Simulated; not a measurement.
# Cs2NaCeI6, space group Fm-3m: a dry run that shows the plan

With the DFT code, driven from Python.

Run as a notebook:

**Cell 1**
```python
import dft as az
```

**Cell 2**
```python
cell = (
    az.Lattice.of([0.0, 6.289417, 6.289417], [6.289417, 0.0, 6.289417], [6.289417, 6.289417, 0.0])
    .atom("Cs", [0.75, 0.75, 0.75])
    .atom("Cs", [0.25, 0.25, 0.25])
    .atom("Na", [0.5, 0.5, 0.5])
    .atom("Ce", [0.0, 0.0, 0.0])
    .atom("I", [0.751449, 0.248551, 0.248551])
    .atom("I", [0.248551, 0.248551, 0.751449])
    .atom("I", [0.248551, 0.751449, 0.751449])
    .atom("I", [0.248551, 0.751449, 0.248551])
    .atom("I", [0.751449, 0.248551, 0.751449])
    .atom("I", [0.751449, 0.751449, 0.248551])
    .moments(Ce=0.7)
)
```

**Cell 3**
```python
base = (
    cell.calculation()
    .functional("PBEsol", dispersion="D3(BJ)")
    .basis(530)
    .kpoints(2, center="monkhorst-pack")
    .occupations("cold", width=0.01)
    .spin("collinear")
    .mixing("msr1", beta=0.7)
    .scf(max_iterations=200)
)
session = base.session()
print("features:", ", ".join(session.active_features))
print("SCF threshold (eV):", session.dr2_threshold)
planned = session.plan(dry_run=True)
told = planned.describe()
for name in ("ecut_ev", "ecutrho_ev", "n_bands", "nominal_top_band", "n_pw_range", "fft_dense", "fft_smooth", "n_sym_ops", "cell_volume_ang3"):
    print(f"{name:18s} {told[name]}")
print("irreducible k-points and weights")
for k, weight in zip(told.kpoints_frac, told.kweights):
    print(f"  {k[0]:8.4f} {k[1]:8.4f} {k[2]:8.4f}  {weight:.5f}")
```
Output:
```text
DeckWarning: crystal.symmetry: narrowed to the stabiliser of the k-point mesh — unitary ops 48 → 12; excluded 36 operations that carry a point of the 2×2×2 mesh (shift [0.5, 0.5, 0.5]) off the mesh (the run samples exactly the mesh kpoints.mp_grid names, as under crystal.symmetry.detect: false, and its converged state [...]
DeckWarning: where an SCF of this run starts from atoms to list the orders of its open shells, Ce (site 3, from 0) starts with 0.97 μB on its 4f shell, in the place of the 0.70 μB that the deck gives it: an open f shell starts with all that it can hold by Hund's first rule. To start from spheres of the given moment, type scf.initial_density.shell_occupations: []
features: AnyPaw, Paw, PbeFamilyXc, ShiftedKMesh, PairwiseDispersion, FractionalOccupations, ColdSmearing, CollinearSpin
SCF threshold (eV): 1e-07
ecut_ev            530.0
ecutrho_ev         2120.0
n_bands            86
nominal_top_band   71
n_pw_range         [13779, 13782]
fft_dense          [72, 72, 72]
fft_smooth         [72, 72, 72]
n_sym_ops          12
cell_volume_ang3   497.57799560521465
irreducible k-points and weights
    0.2500   0.2500   0.2500  0.25000
    0.2500   0.2500  -0.2500  0.75000
```

The structure comes from a database and needn't be a stable phase.

Time and hardware: the run behind this (10 atoms in its input) took 1.2 s of wall time on one thread of Arm Neoverse V1. The host was shared with other jobs. The program was a development build.
